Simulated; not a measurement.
Debugging a single point of Li3Ga2 (distorted cell) (Python API).

Script `li3ga2.py`:
```python
# -*- coding: utf-8 -*-
"""Single point of Li3Ga2 with displaced atoms."""

from pathlib import Path

import dft


def main():
    system = (
        dft.Lattice.of([2.21329, 1.29936, 4.72924], [-2.14444, 1.30394, 4.69554], [0.03839, -2.46534, 4.67484])
        .atom("Li", [0.37873, 0.41872, 0.42582])
        .atom("Li", [0.57761, 0.61098, 0.59883])
        .atom("Li", [0.98942, 0.99852, 0.00664])
        .atom("Ga", [0.79826, 0.79331, 0.81828])
        .atom("Ga", [0.18917, 0.1899, 0.19349])
    )

    # functional, basis and sampling
    job = (
        system.calculation()
        .functional("pbesol")
        .occupations("Fermi-Dirac", width=0.15)
        .kpoints(5)
        .basis(30)  # plane waves up to this kinetic energy
        .scf(max_iterations=95)
        .density()
        .potential()  # keep the local potentials
        .output_files(volumetric_format=["xsf", "npy"])
    )
    def show(event):
        row = event["data"]
        if event["event"] == "scf_iter" and row.get("harris_foulkes_ev") is not None:
            print(f"  iteration {row['iter']:3d}  Harris-Foulkes {row['harris_foulkes_ev']:.5f} eV  residual {row['dr2_ev']:.2e}")


    result = job.session().plan().execute(on_event=show)
    data = result.report

    energy = data["free_energy_ev"]
    print("Li3Ga2: {:.6f} eV = {:.6f} Ry = {:.6f} Ha".format(energy, energy / 13.605693, energy / 27.211386))
    print("Fermi level {:.4f} eV, {} k-points, {} symmetry operations".format(data["fermi_energy_ev"], data["n_kpoints"], data["n_symmetry_ops"]))

    print(job.to_yaml())

    print(len(data["kpoints_frac"]), "irreducible k-points (fractions, weight)")
    for k, weight in list(zip(data["kpoints_frac"], data["kweights"]))[:8]:
        print("  {:8.4f} {:8.4f} {:8.4f}".format(*k), f"{weight:10.6f}")

    folder = Path(result.write_results("volumes"))
    print(sorted(path.name for path in folder.iterdir()))
    head = (folder / "rho.xsf").read_text().split("BEGIN_BLOCK")[0]
    print(head)

    used = data["setup"]
    print("cutoffs (eV):", used["ecut_ev"], used["ecutrho_ev"], " FFT grid:", used["fft_dense"])
    print("cell volume {:.3f} A^3, {} symmetry operations".format(used["cell_volume_ang3"], used["n_sym_ops"]))

    # accept the result only where the loop met its thresholds and nothing is doubted
    problems = list(data["published_state_doubts"])
    if not data["converged"] or data.get("closed_by") != "deck_thresholds":
        problems.append("loop closed by " + str(data.get("closed_by")))
    print("accepted" if not problems else f"check before use: {problems}")


if __name__ == "__main__":
    main()
```

```console
$ python li3ga2.py
DeckWarning: basis.ecutwfc = 30 eV is below the records' recommended 420 eV, and the density's cutoff is lower with it unless basis.ecutrho_ratio is high enough to keep the records' density cutoff: compare with a run at a higher cutoff
DeckWarning: basis.ecutrho_ratio 4 (ecutrho = 120 eV, dense FFT grid 10×10×10): the grid does not resolve the core-correction charge of Ga (measure 1.79 e/Å^2.5); warned from 0.08. The energy and [...]
  iteration   1  Harris-Foulkes -7344.78979 eV  residual 1.92e+03
  iteration   2  Harris-Foulkes -6004.40215 eV  residual 1.70e+02
  iteration   3  Harris-Foulkes -5916.87894 eV  residual 2.27e+01
  iteration   4  Harris-Foulkes -5900.53394 eV  residual 8.67e-01
  iteration   5  Harris-Foulkes -5900.03816 eV  residual 2.17e-02
  iteration   6  Harris-Foulkes -5900.02583 eV  residual 6.17e-04
  iteration   7  Harris-Foulkes -5900.02553 eV  residual 1.56e-05
  iteration   8  Harris-Foulkes -5900.02552 eV  residual 9.14e-07
  iteration   9  Harris-Foulkes -5900.02552 eV  residual 2.31e-08
Li3Ga2: -5900.025521 eV = -433.643881 Ry = -216.821941 Ha
Fermi level 18.6256 eV, 63 k-points, 1 symmetry operations
crystal:
  lattice:
    - [2.21329, 1.29936, 4.72924]
    - [-2.14444, 1.30394, 4.69554]
    - [0.03839, -2.46534, 4.67484]
  atoms:
    - { symbol: Li, position: [0.37873, 0.41872, 0.42582] }
    - { symbol: Li, position: [0.57761, 0.61098, 0.59883] }
    - { symbol: Li, position: [0.98942, 0.99852, 0.00664] }
    - { symbol: Ga, position: [0.79826, 0.79331, 0.81828] }
    - { symbol: Ga, position: [0.18917, 0.1899, 0.19349] }
basis:
  ecutwfc: 30.0
kpoints:
  mp_grid:
    grid: [5, 5, 5]
hamiltonian:
  xc: pbesol
scf:
  max_iter: 95
  occupations:
    method: fermi_dirac
    width: 0.15
output:
  write_density: true
  write_potential: true
  volumetric_format: [xsf, npy]

63 irreducible k-points (fractions, weight)
    0.0000   0.0000   0.0000   0.008000
    0.0000   0.0000   0.2000   0.016000
    0.0000   0.0000   0.4000   0.016000
    0.0000   0.2000   0.0000   0.016000
    0.0000   0.2000   0.2000   0.016000
    0.0000   0.2000   0.4000   0.016000
    0.0000   0.2000  -0.4000   0.016000
    0.0000   0.2000  -0.2000   0.016000
['fields.json', 'rho.npy', 'rho.xsf', 'rho_z.tsv', 'v_es.npy', 'v_es.xsf', 'v_es_of_output_density.npy', 'v_es_of_output_density.xsf', 'v_tot.npy', 'v_tot_of_output_density.npy', 'v_tot_of_output_density.xsf', 'v_z.tsv']
CRYSTAL
PRIMVEC
    2.213290    1.299360    4.729240
   -2.144440    1.303940    4.695540
    0.038390   -2.465340    4.674840
PRIMCOORD
    5    1
    3   -0.043333   -0.011699    5.747862
    3   -0.008802    0.070885    8.399972
    3    0.048862    2.571253    9.398836
   31    0.096989    0.054317   11.325510
   31    0.018887    0.016400    2.690848

cutoffs (eV): 30.0 120.0  FFT grid: [10, 10, 10]
cell volume 77.139 A^3, 1 symmetry operations
accepted
```
(Warnings from the package without file and line, shortened.)

No error stopped it. What is wrong with the input all the same?

The fault: a cutoff meant in rydberg is read as eV, so the basis is far too small. Mended:

```diff
--- before
+++ after
@@ -24,3 +24,3 @@
         .kpoints(5)
-        .basis(30)  # plane waves up to this kinetic energy
+        .basis(38 * dft.Ry)
         .scf(max_iterations=95)
```

The mended script runs so:

```console
$ python li3ga2.py
  iteration   1  Harris-Foulkes -8096.99855 eV  residual 6.04e-03
  iteration   2  Harris-Foulkes -8096.99559 eV  residual 1.98e-03
  iteration   3  Harris-Foulkes -8096.99497 eV  residual 5.87e-04
  iteration   4  Harris-Foulkes -8096.99478 eV  residual 7.31e-05
  iteration   5  Harris-Foulkes -8096.99476 eV  residual 2.20e-06
  iteration   6  Harris-Foulkes -8096.99476 eV  residual 1.32e-07
  iteration   7  Harris-Foulkes -8096.99476 eV  residual 5.55e-09
Li3Ga2: -8096.994763 eV = -595.118144 Ry = -297.559072 Ha
Fermi level 6.0968 eV, 63 k-points, 1 symmetry operations
crystal:
  lattice:
    - [2.21329, 1.29936, 4.72924]
    - [-2.14444, 1.30394, 4.69554]
    - [0.03839, -2.46534, 4.67484]
  atoms:
    - { symbol: Li, position: [0.37873, 0.41872, 0.42582] }
    - { symbol: Li, position: [0.57761, 0.61098, 0.59883] }
    - { symbol: Li, position: [0.98942, 0.99852, 0.00664] }
    - { symbol: Ga, position: [0.79826, 0.79331, 0.81828] }
    - { symbol: Ga, position: [0.18917, 0.1899, 0.19349] }
basis:
  ecutwfc: 517.016338673772
kpoints:
  mp_grid:
    grid: [5, 5, 5]
hamiltonian:
  xc: pbesol
scf:
  max_iter: 95
  occupations:
    method: fermi_dirac
    width: 0.15
output:
  write_density: true
  write_potential: true
  volumetric_format: [xsf, npy]

63 irreducible k-points (fractions, weight)
    0.0000   0.0000   0.0000   0.008000
    0.0000   0.0000   0.2000   0.016000
    0.0000   0.0000   0.4000   0.016000
    0.0000   0.2000   0.0000   0.016000
    0.0000   0.2000   0.2000   0.016000
    0.0000   0.2000   0.4000   0.016000
    0.0000   0.2000  -0.4000   0.016000
    0.0000   0.2000  -0.2000   0.016000
['fields.json', 'rho.npy', 'rho.xsf', 'rho_z.tsv', 'v_es.npy', 'v_es.xsf', 'v_tot.npy', 'v_tot.xsf', 'v_z.tsv']
CRYSTAL
PRIMVEC
    2.213290    1.299360    4.729240
   -2.144440    1.303940    4.695540
    0.038390   -2.465340    4.674840
PRIMCOORD
    5    1
    3   -0.043333   -0.011699    5.747862
    3   -0.008802    0.070885    8.399972
    3    0.048862    2.571253    9.398836
   31    0.096989    0.054317   11.325510
   31    0.018887    0.016400    2.690848

cutoffs (eV): 517.016338673772 2068.065354695088  FFT grid: [40, 40, 40]
cell volume 77.139 A^3, 1 symmetry operations
accepted
```

What to keep in mind:
- Total energies depend on the potentials; only differences at equal settings carry meaning. A total without «per atom» is that of the cell as typed.
- The mesh is modest for a metal, so energies can be off by several to tens of meV an atom and pressures by half a GPa or more; differences at equal mesh fare better.
- An absolute Fermi energy rests on an arbitrary zero of the periodic potential and has no direct meaning.
- A Fermi-Dirac width this large means warm electrons, whose thermal share enters the free energy.
- The fields are valence quantities on the plane-wave grid; their values near the nuclei depend on the potentials.
- The cell is a database structure, distorted on purpose.
- Finished in 17 s on 1 thread of Arm Neoverse V1 (shared host), peak memory 0.45 GiB.

(A comment or docstring line of the script was reworded after the run, the code is as it ran; lines on the test bed's own set-up are left out of the output.)
